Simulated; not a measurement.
Runs of the program on LuBi2ClO4. Symmetry: P4/mmm, No. 123, tetragonal system. Conventional cell: a = 3.823 Å, b = 3.823 Å, c = 8.856 Å, α = 90.00°, β = 90.00°, γ = 90.00°. Bi (site symmetry 4mm) has 4 O at 2.23 Å as nearest neighbours. Around Lu (site symmetry 4/mmm) lie 8 O at 2.34 Å. Cl (site symmetry 4/mmm) has 8 Bi at 3.33 Å and 8 O at 3.63 Å and 4 Cl at 3.82 Å as nearest neighbours. O (site symmetry 2mm) is surrounded by 2 Bi at 2.23 Å and 2 Lu at 2.34 Å.

| task | level | cell | cutoff (eV) | points for each segment of the path | gap on the mesh (eV) | pressure (GPa) | relaxed volume (Å³/atom) | largest force (eV/Å) |
| --- | --- | --- | --- | --- | --- | --- | --- | --- |
| relaxation of cell and atoms | PBEsol | relaxed | 420 | - | 1.30 | 0.0 | 16.06 | - |
| band structure | LDA | as given | 420 | 10 | 1.25 | -4.8 | - | (d) |
| band structure | r2SCAN | as given | 500 | 10 | (a) | (c) | - | (b) |
| relaxation of cell and atoms | r2SCAN | relaxed | 500 | - | 1.98 | 0.0 | 16.41 | - |
| band structure | PBEsol | as given | 420 | 10 | 1.28 | -1.1 | - | 0.19 |

Alike in all rows: potentials or basis built-in PAW; no spin polarisation; k mesh 7 × 7 × 3; smearing fermi-dirac 0.05 eV.

Q: Estimate the missing entries.

A: (a) 1.86; (b) 0.44; (c) 0.1; (d) 0.47.

Caveats: spin-orbit coupling is left out, which as a rule narrows the gap of such compounds by several tenths of an eV; the PAW data sets come from PBE, with cores solved anew for the run's functional, which leaves a small shift of forces and pressure; the k mesh misses the band edges, so the gap on the mesh is wider than the one along the path (some runs); odd divisions of the mesh miss points on the zone boundary, where band edges often lie, so the gap on the mesh can be too wide (some runs); the plane-wave basis is chosen anew once the cell has moved, so the energies of steps on either side of that aren't comparable (some runs).

A k mesh can miss the band edges, and the runs leave out spin-orbit coupling on Bi, Lu.

Runs at the PBE level aren't shown here.

Wall times with 8 atoms in the input: LDA band structure, 21 s; PBEsol band structure, 21 s; r2SCAN band structure, 26 s; PBEsol cell relaxation, 28 s; r2SCAN cell relaxation, 64 s. They ran on 4 threads of Intel Xeon at 2.5 GHz (Skylake/Cascade Lake). Launch command: `dft run input.yaml --threads 4 --pin off --max-ram 11264MiB --backend cpu --events-out ev --progress --plain --runs-dir out`. The times give a sense of scale, and aren't a controlled comparison. The hosts were shared with other jobs. The program was a development build.
